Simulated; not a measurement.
A run of the program:

Contents of input.yaml:

```yaml
crystal:
  lattice:
    - [1.3834012978, 0.7987071117, 4.5603668681]
    - [-1.3834012978, 0.7987071117, 4.5603668681]
    - [0.0, -1.5974142234, 4.5603668681]
  atoms:
    - { symbol: Pt, position: [0.5, 0.5, 0.5] }
    - { symbol: Pd, position: [0.0, 0.0, 0.0] }
hamiltonian:
  xc: r2scan
  pseudopotentials: { kind: paw }
kpoints:
  mp_grid: { grid: [11, 11, 11] }
scf:
  occupations: { method: fermi_dirac, width: 0.05 }
output:
  forces: true
  stress: true
  eigenvalues: true
relax:
  f_tol: 0.01
  max_steps: 40
  cell: { stress_tol: 0.05 }
```

Potentials or basis: built-in PAW.

Launch:

```console
$ dft run input.yaml --threads 2 --pin off --max-ram 5632MiB --backend cpu --events-out ev --progress --plain --runs-dir out
```

Hardware: 2 threads of Arm Neoverse V2, on a shared host.

Task: How long does it take, and how much memory?

Result: It took 30 s on 2 threads of Arm Neoverse V2 (shared host), peak memory 0.49 GiB. Counts: scf iterations 38, plane waves 767, k points 146, bands 22, ion steps 6.
